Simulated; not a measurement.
SiO2:

```xyz
6
Lattice="-2.4773 2.4773 3.6557 2.4773 -2.4773 3.6557 2.4773 2.4773 -3.6557" Properties=species:S:1:pos:R:3 pbc="T T T"
Si    0.0000    2.4773    1.8278
Si    0.0000    0.0000    0.0000
O    -0.4795    3.7159    0.9139
O    -1.2386    1.9978    2.7418
O     1.2386    2.9568    2.7418
O     0.4795    1.2386    0.9139
```

The cell comes from a database or a generator and needn't be the stable form of this composition.

Base run:

- Program: an electronic-structure code
- Functional: LDA
- Potentials or basis: built-in PAW
- Cutoff: 420 eV (not typed: the program's choice for these potentials)
- k mesh: 8 × 8 × 8
- Occupations: fermi-dirac, width 0.05 eV
- Spin: no spin polarisation

Its results: band gap on the k mesh 5.70 eV, direct; pressure -1.5 GPa; largest force 0.094 eV/Å.

**Question.** The run is repeated on the same cell with these changes: functional from LDA to r2SCAN; cutoff from 420 eV (not typed: the program's choice for these potentials) to 500 eV (not typed: the program's choice for these potentials). What comes out?

**Answer.** Band gap on the k mesh 6.55 eV, direct; pressure 0.0 GPa; largest force 0.007 eV/Å.

r2SCAN gives the wider gap, since meta-GGAs in the generalised Kohn-Sham scheme recover part of the derivative discontinuity.

Caveats: the PAW data sets come from PBE, with cores solved anew for the run's functional, which leaves a small shift of forces and pressure.

Wall times with 6 atoms in the input: LDA band structure, 31 s; r2SCAN band structure, 37 s. They ran on one thread of Intel Xeon at 2.3 GHz. Launch command: `dft run input.yaml --threads 1 --pin off --max-ram 3584MiB --backend cpu --events-out ev --progress --plain --runs-dir out`. The times give a sense of scale, and aren't a controlled comparison. The hosts were shared, so the times are rough. The program was a development build.
